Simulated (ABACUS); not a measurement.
# CaC2 (I4/mmm) in ABACUS: single point with PBEsol

Aim: the single point of CaC2 with PBEsol.

All numbers are computed with ABACUS 3.10.1; they aren't measurements. Logs are shortened: lines on timing, memory, paths and dates and some standing lists are left out, and cuts for length are marked.

## 1. The crystal as given

It takes space group I4/mmm (No. 139, tetragonal). The conventional cell has a = 3.869 Å, b = 3.869 Å, c = 6.404 Å, α = 90.00°, β = 90.00°, γ = 90.00°. Ca (site symmetry 4/mmm) is surrounded by 10 C at 2.58 to 2.81 Å. C (site symmetry 4mm) has 1 C at 1.25 Å as nearest neighbours.

The cell comes from a database or a generator and needn't be the stable form of this composition.

## 2. Single point, PBEsol

File INPUT:

```
INPUT_PARAMETERS
suffix              CaC2
calculation         scf
basis_type          pw
pseudo_dir          ./
symmetry            1
dft_functional      pbesol
ecutwfc             82
pseudo_rcut         7
nspin               1
nbands              19
ks_solver           dav
smearing_method     fd
smearing_sigma      0.00367493
scf_thr             1e-08
scf_nmax            100
mixing_type         broyden
mixing_beta         0.7
cal_force           1
cal_stress          1
out_chg             1
kpar                4
```

File STRU:

```
ATOMIC_SPECIES
Ca 40.0780 20_Ca_10_2.3_2.7_pbe_n_v1.0.upf
C 12.0110 06_C_4_1.2_1.2_pbe_n_v1.0.upf

LATTICE_CONSTANT
7.9585381171

LATTICE_VECTORS
-0.4592922145 0.4592922145 0.7603297465
0.4592922145 -0.4592922145 0.7603297465
0.4592922145 0.4592922145 -0.7603297465

ATOMIC_POSITIONS
Cartesian

Ca
0.0
1
0.0000000000 0.0000000000 0.0000000000 1 1 1

C
0.0
2
0.0000000000 0.0000000000 0.6114682525 1 1 1
0.0000000000 0.0000000000 0.9091912404 1 1 1
```

File KPT:

```
K_POINTS
0
Gamma
8 8 8 0 0 0
```

Potentials or basis: SPMS ONCV 1.0 PBE, plane waves.

Run with:

```
$ OMP_NUM_THREADS=1 mpirun -np 4 abacus > log
```

running log:

```text
ABACUS v3.10.1

               Atomic-orbital Based Ab-initio Computation at UStc

 ------------------------------------------------------------------------------------

 READING GENERAL INFORMATION
                           global_out_dir = OUT.CaC2/
                           global_in_card = INPUT
                               pseudo_dir = ./
                              orbital_dir =
                                    DSIZE = 4
                                    GSIZE = 1

 READING UNITCELL INFORMATION
                                    ntype = 2
                  lattice constant (Bohr) = 7.95854
              lattice constant (Angstrom) = 4.21148

 READING ATOM TYPE 1
                               atom label = Ca
                      L=0, number of zeta = 1
                      L=1, number of zeta = 1
                      L=2, number of zeta = 1
             number of atom for this type = 1

 READING ATOM TYPE 2
                               atom label = C
                      L=0, number of zeta = 1
                      L=1, number of zeta = 1
                      L=2, number of zeta = 1
             number of atom for this type = 2

                        TOTAL ATOM NUMBER = 3
CARTESIAN COORDINATES ( UNIT =       7.958538117100 Bohr ).
    atom                   x                   y                   z     mag                  vx                  vy                  vz
tauc_Ca1            0.0000000000        0.0000000000        0.0000000000  0.0000        0.0000000000        0.0000000000        0.0000000000
tauc_C1            0.0000000000        0.0000000000        0.6114682525  0.0000        0.0000000000        0.0000000000        0.0000000000
tauc_C2            0.0000000000        0.0000000000        0.9091912404  0.0000        0.0000000000        0.0000000000        0.0000000000

                          Volume (Bohr^3) = 323.4
                             Volume (A^3) = 47.9229

 Lattice vectors: (Cartesian coordinate: in unit of a_0)
            -0.459292           +0.459292            +0.76033
            +0.459292           -0.459292            +0.76033
            +0.459292           +0.459292            -0.76033
 Reciprocal vectors: (Cartesian coordinate: in unit of 2 pi/a_0)
                   +0            +1.08863           +0.657609
             +1.08863                  +0           +0.657609
             +1.08863            +1.08863                  +0
 The esolver type has been set to : ksdft_pw

                PAO radial cut off (Bohr) = 7

 Read in pseudopotential file is 20_Ca_10_2.3_2.7_pbe_n_v1.0.upf
                     pseudopotential type = NC
          exchange-correlation functional = PBE
                 nonlocal core correction = 1
                        valence electrons = 10
                                     lmax = 2
                           number of zeta = 3
                     number of projectors = 6
                           L of projector = 0
                           L of projector = 0
[... 182 lines left out ...]
 projector 2 L=0
 projector 3 L=1
 projector 4 L=1
      TOTAL NUMBER OF NONLOCAL PROJECTORS = 34

 Init Non-Local PseudoPotential table :
 Init Non-Local-Pseudopotential done.

                                     npwx = 4081

 Make real space PAO into reciprocal space.
       max mesh points in Pseudopotential = 701
     dq(describe PAO in reciprocal space) = 0.01
                                    max q = 1091

 number of pseudo atomic orbitals for Ca is 3
WARNING: norm of atomic wavefunction # 3 of atomic type Ca is 0.978323, renormalized

 number of pseudo atomic orbitals for C is 2
WARNING: norm of atomic wavefunction # 1 of atomic type C is 0.999989, renormalized
WARNING: norm of atomic wavefunction # 2 of atomic type C is 0.999518, renormalized

 -------------------------------------------
 SELF-CONSISTENT
 -------------------------------------------
                                 init_chg = atomic

 PW ALGORITHM --------------- ION=   1  ELEC=   1--------------------------------

 Density error is 0.526649013611
                          Error Threshold = 0.01
----------------------------------------------------------
     Energy           Rydberg                 eV
----------------------------------------------------------
 E_KohnSham     -101.2710443450      -1377.8632455033
 E_Harris       -100.4454982137      -1366.6311141546
 E_Fermi        0.3042561862         4.1396177836
----------------------------------------------------------
[... 63 lines left out ...]
 Density error is 1.44504441066e-09
                          Error Threshold = 1.52761948319e-10
----------------------------------------------------------
     Energy           Rydberg                 eV
----------------------------------------------------------
 E_KohnSham     -101.4209891600      -1379.9033493727
 E_KS(sigma->0) -101.4209891559      -1379.9033493164
 E_Harris       -101.4209944668      -1379.9034215749
 E_band         -11.1297653676       -151.4282264028
 E_one_elec     -30.0335102125       -408.6268698310
 E_Hartree      20.9177968094        284.6012262139
 E_xc           -22.9841567048       -312.7154949096
 E_Ewald        -69.3211190439       -943.1622107334
 E_entropy(-TS) -0.0000000083        -0.0000001125
 E_descf        0.0000000000         0.0000000000
 E_exx          0.0000000000         0.0000000000
 E_Fermi        0.4094421862         5.5707467336
----------------------------------------------------------

 charge density convergence is achieved
 final etot is -1379.9033494 eV
 EFERMI = 5.5707467336 eV

 STATE ENERGY(eV) AND OCCUPATIONS    NSPIN == 1
 1/15 kpoint (Cartesian) = 0.0000 0.0000 0.0000 (4081 pws)
       1       -33.9915     0.00390625
       2       -15.0230     0.00390625
       3       -15.0230     0.00390625
       4       -14.8978     0.00390625
       5       -8.00141     0.00390625
       6        2.22595     0.00390625
[... 104 lines left out ...]
       6        1.31981      0.0312500
[... 11 lines left out ...]
      18        16.8101        0.00000
      19        18.2791        0.00000

[... levels at 9 further k points ...]

------------------------------------------------------------------------------------------
 TOTAL-FORCE (eV/Angstrom)
------------------------------------------------------------------------------------------
                       Ca1         0.0000000000         0.0000000000         0.0000000000
                        C1         0.0000000000         0.0000000000        -0.7185114515
                        C2         0.0000000000         0.0000000000         0.7185114515
------------------------------------------------------------------------------------------

----------------------------------------------------------------
 TOTAL-STRESS (KBAR)
----------------------------------------------------------------
       -18.2002325852         0.0000000000        -0.0000000000
         0.0000000000       -18.2002325852         0.0000000000
        -0.0000000000        -0.0000000000        -0.6190903498
----------------------------------------------------------------
 TOTAL-PRESSURE: -12.339852 KBAR

 --------------------------------------------
 !FINAL_ETOT_IS -1379.9033493726749384 eV
 --------------------------------------------
```

stdout:

```text
ABACUS v3.10.1

               Atomic-orbital Based Ab-initio Computation at UStc

 dft_functional readin is: pbesol
 dft_functional in pseudopot file is: PBE
 Please make sure this is what you need
[... 37 lines left out ...]
 DA7     -1.37990335e+03  -1.32565212e-07   1.4450e-09   4.69
----------------------------------------------------------------
 TOTAL-STRESS (KBAR)
----------------------------------------------------------------
       -18.2002325852         0.0000000000        -0.0000000000
         0.0000000000       -18.2002325852         0.0000000000
        -0.0000000000        -0.0000000000        -0.6190903498
----------------------------------------------------------------
 TOTAL-PRESSURE: -12.339852 KBAR
```

Wall time 30 s (4 MPI ranks of Intel Xeon Platinum 8488C (Sapphire Rapids), shared host); peak memory 0.44 GiB.

What came out:

```yaml
Free_energy: -1379.9033 eV
Pressure: -1.2 GPa
Largest_force: 0.719 eV/Å
Band_gap_on_the_k_mesh: 1.20 eV, indirect (least direct gap 2.26 eV)
```

Forces in eV/Å, atoms in the order of the input:
```
Ca   0.000  0.000  0.000
C    0.000  0.000 -0.719
C    0.000  0.000  0.719
```

Caveat: the potentials were made for another functional, which shifts forces and pressure. Expect the measured gap to be larger: semilocal functionals such as PBEsol lack the derivative discontinuity.
